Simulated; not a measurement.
# LiPb: the change of pressure and energy less free atoms with volume per atom

All results are calculated. Periodic Kohn-Sham DFT of a crystal at fixed atoms; pressure and stress are positive in compression; the energy is the free energy less that of spherical unpolarised free atoms; site moments are those in the method's own spheres, positive along +z.

Cell of the first row (space group R-3m, No. 166):
```
CELL_PARAMETERS angstrom
2.44300 1.41050 2.02090
-2.44300 1.41050 2.02090
0.00000 -2.82100 2.02090
ATOMIC_POSITIONS crystal
Li 0.50000 0.50000 0.50000
Pb 0.00000 0.00000 0.00000
```

Settings of every row: method all-electron LAPW; functional PBE; relativity scalar; k mesh 10x10x10; filling fermi-dirac; smearing width 0.03 eV; basis error target 1 meV/atom; nucleus gaussian.

Atom start moment: 0 on all atoms.

Limits: no spin-orbit coupling on heavy atoms.

```
row  volume per atom (Å³)  pressure (GPa)  energy less free atoms (eV/atom)
  1                20.891           3.272                             -2.99
  2                21.547               ?                                 ?
  3                22.213           0.745                            -3.006
  4                22.879          -0.239                           -3.0069
  5                23.546          -1.055                           -3.0042
```

Question: what pressure and energy less free atoms should row 2 give?

Worked fit of pressure. Take u = (V_r/V)^(2/3) − 1 with V_r = 22.546 Å³ an atom, which is twice the finite (Eulerian) strain; such expansions in the strain, on which the Birch-Murnaghan equation of state is built, carry the rest volume and the bulk modulus. The shown rows have u = 0.05214, 0.00997, -0.00973, -0.02852. Least squares give pressure = 0.2313 + 49.789 × u + 163.62 × u² GPa; a straight line predicts inner rows, each left out in turn, worse (root mean square 0.16 against 0.0028 GPa). The rows lie off it by 0.000, 0.001, -0.001, 0.001. The pressure vanishes at u = -0.0047, or V = 22.71 Å³ an atom, and there the bulk modulus at fixed shape and fractions is B = −V dP/dV = (2/3)(1 + u) dP/du = 32 GPa. Letting shape and atoms relax would as a rule lower it, by much in layered, chain or molecular crystals. The withheld row has u = 0.03068, so the fit gives 0.2313 + 49.789 × (0.03068) + 163.62 × (0.03068)² = 1.913 GPa.

The calculation gave 1.915 GPa. The fit lies 0.002 GPa (0.046 % of the column's range) below it; its largest miss of a shown row is 0.001 GPa.

Worked fit of energy less free atoms. Take u = (V_r/V)^(2/3) − 1 with V_r = 22.546 Å³ an atom, which is twice the finite (Eulerian) strain; such expansions in the strain, on which the Birch-Murnaghan equation of state is built, carry the rest volume and the bulk modulus. The shown rows have u = 0.05214, 0.00997, -0.00973, -0.02852. Least squares give energy less free atoms = −3.00698 + 0.0514 × u + 5.256 × u² eV/atom; a straight line predicts inner rows, each left out in turn, worse (root mean square 0.0052 against 0.00016 eV/atom). The rows lie off it by 0.0000, -0.0001, 0.0001, 0.0000. Its lowest point lies at u = -0.0049, or V = 22.71 Å³ an atom, and the curvature there gives the bulk modulus at fixed shape and fractions, B = (4/9)(1 + u)² E″(u)/V = 32.6 GPa. Letting shape and atoms relax would as a rule lower it, by much in layered, chain or molecular crystals. The withheld row has u = 0.03068, so the fit gives −3.00698 + 0.0514 × (0.03068) + 5.256 × (0.03068)² = -3.0005 eV/atom.

The calculation gave -3.0005 eV/atom. The fit meets it to the printed digit.

Time and hardware: 5 timed runs behind this (inputs of 2 atoms) took 14 to 21 s of wall time each (median 17 s), on one thread (processor not recorded). Launch command: `dft run input.yaml --threads 1 --pin off --max-ram 2048MiB --backend cpu --events-out ev --progress --plain --runs-dir out`. The program was a development build.
